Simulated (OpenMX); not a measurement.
NaBi:

```
Bi Na
1.0
     3.40520    0.00000    0.00000
     0.00000    3.40520    0.00000
     0.00000    0.00000    4.86714
Bi Na
1 1
Direct
  0.00000 0.00000 0.00000
  0.50000 0.50000 0.50000
```

The cell is a database's computed one.

- Program: OpenMX 3.8.5
- Task: single point
- Functional: PBE
- Potentials or basis: OpenMX 2013 PBE set, Bi8.0-s3p2d2f1, Na9.0-s3p2d1, grid cutoff 500 Ry
- k mesh: 9 × 9 × 7
- Occupations: fermi-dirac, width 0.05 eV
- Spin: no spin polarisation

On this cell: pressure 1.1 GPa; largest force under 0.003 eV/Å; band gap on the k mesh none (metal or under the smearing width).

The same run follows on a disturbed copy (atoms moved at random, drawn with an rms of 0.05 Å):

```xyz
2
Lattice="3.4052 0.0000 0.0000 0.0000 3.4052 0.0000 0.0000 0.0000 4.8671" Properties=species:S:1:pos:R:3 pbc="T T T"
Bi    0.0341    0.0124   -0.0168
Na    1.7238    1.7146    2.4528
```

Task: What changes?

Result: The energy (extrapolated to zero smearing) moves by +0.7 meV/atom; pressure 1.1 GPa; largest force 0.077 eV/Å; band gap on the k mesh none (metal or under the smearing width).

Forces on the atoms (eV/Å):
```
Bi  -0.009  0.000  0.076
Na   0.002 -0.003 -0.065
```

The forces don't sum to zero, so they hold noise of the program's grid.

Caveats: spin-orbit coupling is left out, which moves the levels of the heavy elements; the basis of atomic orbitals isn't converged, which shifts pressures, moduli and gaps.

Time and hardware: of two timed runs behind this (PBE single point; inputs of 2 atoms), the shorter needed 2.3 min of wall time and the longer 2.4 min, on one thread of Arm Neoverse V2. Launch command: `openmx NaBi.dat -nt 1 > NaBi.std`. The hosts were shared with other jobs, which can slow a run.
